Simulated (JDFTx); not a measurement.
The system is ZrO2.

```
Zr O
1.0
     0.00000    2.54507    2.54507
     2.54507    0.00000    2.54507
     2.54507    2.54507    0.00000
Zr O
1 2
Direct
  0.00000 0.00000 0.00000
  0.75000 0.75000 0.75000
  0.25000 0.25000 0.25000
```

Measurements of this composition are mostly on another form, of space group No. 14.

- Program: JDFTx 1.7.0 (patched build)
- Task: single point
- Functional: PBEsol
- Potentials or basis: PseudoDojo-SR-PBEsol-0.4.1-standard with smoothed tails
- Cutoff: 1143 eV
- Density cutoff: 9143 eV
- k mesh: 9 × 9 × 9
- Occupations: fermi-dirac, width 0.05 eV
- Spin: no spin polarisation

On this cell: pressure -4.1 GPa; largest force zero by symmetry; band gap on the k mesh 3.34 eV, indirect (least direct gap 3.83 eV).

The same run follows on a disturbed copy (atoms moved at random, drawn with an rms of 0.05 Å):

```
Zr O
1.0
     0.00000    2.54507    2.54507
     2.54507    0.00000    2.54507
     2.54507    2.54507    0.00000
Zr O
1 2
Cartesian
  0.0372 0.0170 -0.0401
  3.7909 3.7916 3.8455
  1.2580 1.2413 1.3113
```

Problem. What does the disturbed cell give?

Solution. The energy moves by +8.9 meV/atom; pressure -3.0 GPa; largest force 0.517 eV/Å; band gap on the k mesh 3.42 eV, indirect (least direct gap 3.84 eV).

Forces in eV/Å, atoms in the order of the input:
```
Zr  -0.272 -0.235  0.372
O    0.314  0.154 -0.141
O   -0.042  0.080 -0.230
```

Stress tensor (GPa, compression positive):
```
-2.97  0.08 -0.48
 0.08 -2.97 -0.88
-0.48 -0.88 -3.00
```

Caveats: an odd mesh through Γ misses points on the zone boundary, where band edges often lie.

Cost: of two timed runs behind this (PBEsol single point; inputs of 3 atoms), the shorter took 57 s of wall time and the longer 9.7 min, on one thread of Intel Xeon Platinum 8488C (Sapphire Rapids). Launch command: `jdftx -c 1 -i ZrO2.in -o ZrO2.out`. The hosts were shared with other jobs, which can slow a run.
